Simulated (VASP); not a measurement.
# MgSi under changes of volume

One of the cells (18.062 Å³/atom); the others are scaled copies at fixed shape and fractional positions:

```
CELL_PARAMETERS angstrom
5.36570 -1.49263 0.00000
5.36570 1.49263 0.00000
-1.66365 0.00000 4.51030
ATOMIC_POSITIONS crystal
Si 0.34752 0.34752 0.15837
Si 0.65248 0.65248 0.84163
Mg 0.10579 0.10579 0.31405
Mg 0.89421 0.89421 0.68595
```

The cell comes from a database or a generator and needn't be the stable form of this composition.

| Quantity | Value |
| --- | --- |
| Program | VASP 6.6.1 |
| Functional | PBE |
| Potentials or basis | VASP PAW PBE potentials, release 64 (Si, Mg) |
| Cutoff | 520 eV |
| k mesh | 9 × 9 × 6 |
| Occupations | fermi-dirac, width 0.05 eV |
| Spin | no spin polarisation |

```csv
volume (Å³/atom),energy over the lowest point (meV/atom),pressure (GPa),largest force (eV/Å)
16.645,16.66,5.0,0.017
16.999,?,?,?
17.353,1.83,1.8,0.106
18.062,0.00,-0.9,0.184
18.416,3.17,-2.0,0.219
18.770,8.71,-3.0,0.250
```

Task: What does the run at 16.999 Å³/atom give?

Result: Energy over the lowest point 7.44 meV/atom; pressure 3.3 GPa; largest force 0.060 eV/Å.

Worked out: A Birch-Murnaghan fit of order 3 (a polynomial in V^(-2/3)) to the other rows has its minimum at 17.81 Å³/atom with B0 = V·E''(V) = 64 GPa and B' = 4.3 at fixed shape and positions, which overstates the stiffness. It gives 7.45 meV/atom at 16.999 Å³/atom, against the run's 7.44, and -dE/dV = 3.3 GPa, against 3.3.

Energies are extrapolated to zero smearing.

Run times: 6 timed runs behind this (PBE equation of state; inputs of 4 atoms) took 3.2 to 3.6 min of wall time each (median 3.3 min), on one MPI rank of Intel Xeon Platinum 8488C (Sapphire Rapids). Launch command: `mpirun -np 1 vasp_std > vasp.out`. The hosts were shared with other jobs.
